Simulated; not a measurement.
GdTaO$_{4}$ (P2/c) at 2 levels of theory

One geometry, relaxed with PBE; plane waves with PAW potentials, scalar-relativistic. Collinear spin, ending at 14.0 μB a primitive cell. Gaps are the least over mesh and band path; pressure is positive in compression.

```
CELL_PARAMETERS angstrom
5.19745 0.00000 -0.00523
0.00000 5.58213 0.00000
-0.62419 0.00000 5.35034
ATOMIC_POSITIONS crystal
Gd 0.50000 0.76722 0.75000
Gd 0.50000 0.23278 0.25000
Ta 0.00000 0.31059 0.75000
Ta 0.00000 0.68941 0.25000
O 0.22780 0.43463 0.50418
O 0.77220 0.43463 0.99582
O 0.77220 0.56537 0.49582
O 0.22780 0.56537 0.00418
O 0.24780 0.09091 0.89517
O 0.75220 0.09091 0.60483
O 0.75220 0.90909 0.10483
O 0.24780 0.90909 0.39517
```

```csv
level,cutoff (eV),k mesh,gap (eV),pressure (GPa),largest moment (μB)
PBE,420,6×4×4,3.33,0.0,6.82
```

Q: What comes out on the same cell with r2SCAN?

A:
| level | cutoff (eV) | k mesh | gap (eV) | pressure (GPa) | largest moment (μB) |
| --- | --- | --- | --- | --- | --- |
| r2SCAN | 500 | 6×4×4 | 4.49 | -4.5 | 6.88 |

The state reached may not be the lowest one. Spin-orbit coupling matters for the bands of heavy elements and is left out.

It was relaxed from a cell as deposited in COD. The 4f shell has no Hubbard U here.

Time and hardware: 3 of the runs behind this (inputs of 12 atoms) took 1.8 to 3 min of wall time each, on 4 threads of Intel Xeon at 2.7 GHz. For example: PBE cell relaxation, 2.8 min; r2SCAN single point, 3 min. This isn't a like-for-like benchmark. The hosts were shared, so the times are rough. The program was a development build.
